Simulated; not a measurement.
# WO3: how the energy converges with the cutoff

WO3, P1, a = 7.615 Å, b = 3.874 Å, c = 3.847 Å, α, β, γ = 92.5°, 90.7°, 89.9°. The program: PBE, PAW, cutoff varied, Γ-centred 4×6×6 mesh on 8 atoms, Gaussian smearing 0.02 eV; no spin polarisation. Single points at one geometry with displaced atoms, the cutoff alone changed; ΔE is the energy at zero smearing over the run at 600 eV. The runs up to 350 eV lie under the cutoff recommended for these PAW datasets.

```tsv
cutoff (eV)	ΔE (meV/atom)
200	5719.10
250	1465.35
300	347.95
350	70.17
420	?
```

Task: Assume ΔE falls exponentially with the cutoff, fit y = ln ΔE against x, the cutoff in eV, to the other rows, and predict the missing value.

Result: y = 8.652, 7.290, 5.852, 4.251. Means x = 275.0, y = 6.5113; Σ(Δx)² = 12500, ΣΔxΔy = -366.0; the slope is their ratio. y = 14.56 − 0.02928 x, a factor of ten per 79 eV. At 420 eV this gives ΔE = 9.61 meV/atom. The run gave 4.84, a ratio of 1.99. Between neighbouring rows the decay runs from a factor of ten per 60 eV to one per 85 eV, so one exponential is only a rough guide.

This form isn't the usual stable structure of the compound.

Cost: 6 runs of about 6 core-minutes in all, on AMD EPYC (Zen 3) (shared hosts).